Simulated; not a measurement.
All cells below were computed with PBE (plane-wave PAW, no spin polarisation, atoms fixed as given).

Question: Rank them by the largest force on an atom, smallest first.
A.
LaP (420 eV, 10×10×10 mesh on the cell that ran, as a rule the primitive one, fermi-dirac 0.0153 eV)
Space group Fm-3m (No. 225). a = 6.025 Å, b = 6.025 Å, c = 6.025 Å, α = 90.00°, β = 90.00°, γ = 90.00°
| atom | site | symmetry | x | y | z |
| --- | --- | --- | --- | --- | --- |
| P | 4b | m-3m | 0.5000 | 0.0000 | 0.0000 |
| La | 4a | m-3m | 0.0000 | 0.0000 | 0.0000 |
B.
Rb2HfF6 (420 eV, 5×5×5 mesh on the cell that ran, as a rule the primitive one, fermi-dirac 0.0556 eV)
```cif
data_structure
_symmetry_space_group_name_H-M 'P-3m1'
_symmetry_Int_Tables_number 164
_cell_length_a 6.1831
_cell_length_b 6.1831
_cell_length_c 4.8536
_cell_angle_alpha 90.000
_cell_angle_beta 90.000
_cell_angle_gamma 120.000
_cell_volume 160.70
loop_
_atom_site_label
_atom_site_type_symbol
_atom_site_symmetry_multiplicity
_atom_site_Wyckoff_symbol
_atom_site_fract_x
_atom_site_fract_y
_atom_site_fract_z
_atom_site_occupancy
Hf1 Hf 1 a 0.00000 0.00000 0.00000 1
F1 F 6 i 0.16700 0.83300 0.20600 1
Rb1 Rb 2 d 0.33333 0.66667 0.69100 1
```
C.
Rb2SeBr6 (420 eV, 4×4×4 mesh on the cell that ran, as a rule the primitive one, fermi-dirac 0.1 eV)
```
Br Se Rb
1.0
     0.00000    5.35252    5.35252
     5.35252    0.00000    5.35252
     5.35252    5.35252    0.00000
Br Se Rb
6 1 2
Direct
  0.75180 0.24820 0.24820
  0.24820 0.75180 0.24820
  0.24820 0.75180 0.75180
  0.75180 0.24820 0.75180
  0.24820 0.24820 0.75180
  0.75180 0.75180 0.24820
  0.00000 0.00000 0.00000
  0.25000 0.25000 0.25000
  0.75000 0.75000 0.75000
```

Answer: A (0.00 eV/Å), C (0.41 eV/Å), B (0.80 eV/Å).

Origins: Rb2HfF6, a database entry at a rescaled volume; Rb2SeBr6, a known structure type with other elements, at an estimated volume; LaP, a known structure type with other elements, at an estimated volume.

Run times: 3 timed runs behind this (inputs of 2 to 9 atoms) needed 10 to 76 s of wall time each, on one thread (processor not recorded). The program was a development build.
